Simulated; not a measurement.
Crystal: K2Se.

```xyz
3
Lattice="0.0000 3.8380 3.8380 3.8380 0.0000 3.8380 3.8380 3.8380 0.0000" Properties=species:S:1:pos:R:3 pbc="T T T"
Se    0.0000    0.0000    0.0000
K     5.7570    5.7570    5.7570
K     1.9190    1.9190    1.9190
```

Base run:

- Program: an electronic-structure code
- Functional: PBEsol
- Potentials or basis: all-electron LAPW, scalar-relativistic
- Cutoff: 115 eV (chosen from the basis error)
- Basis error allowed: 0.002 eV/atom
- k mesh: 4 × 4 × 4
- Occupations: fermi-dirac, width 0.05 eV
- Spin: no spin polarisation

Its results: band gap on the k mesh 2.06 eV, indirect (least direct gap 2.19 eV); pressure -0.4 GPa.

Question: The run is repeated on the same cell with these changes: potentials or basis from all-electron LAPW, scalar-relativistic to all-electron LAPW, relativistic spinors; spin from no spin polarisation to spin-orbit coupling, no magnetisation. What comes out?

Answer: Band gap on the k mesh 1.96 eV, indirect (least direct gap 2.10 eV); pressure -0.4 GPa.

Spin-orbit coupling splits the band edges, which narrows the gap.

Wall-clock times with 3 atoms in the input: PBEsol band structure, 1.7 s; PBEsol band structure with spin-orbit coupling, 9.7 s. They ran on 2 threads of AMD EPYC 9R45 (Zen 5). This isn't a like-for-like benchmark. The hosts were shared, so the times are rough. The program was a development build.
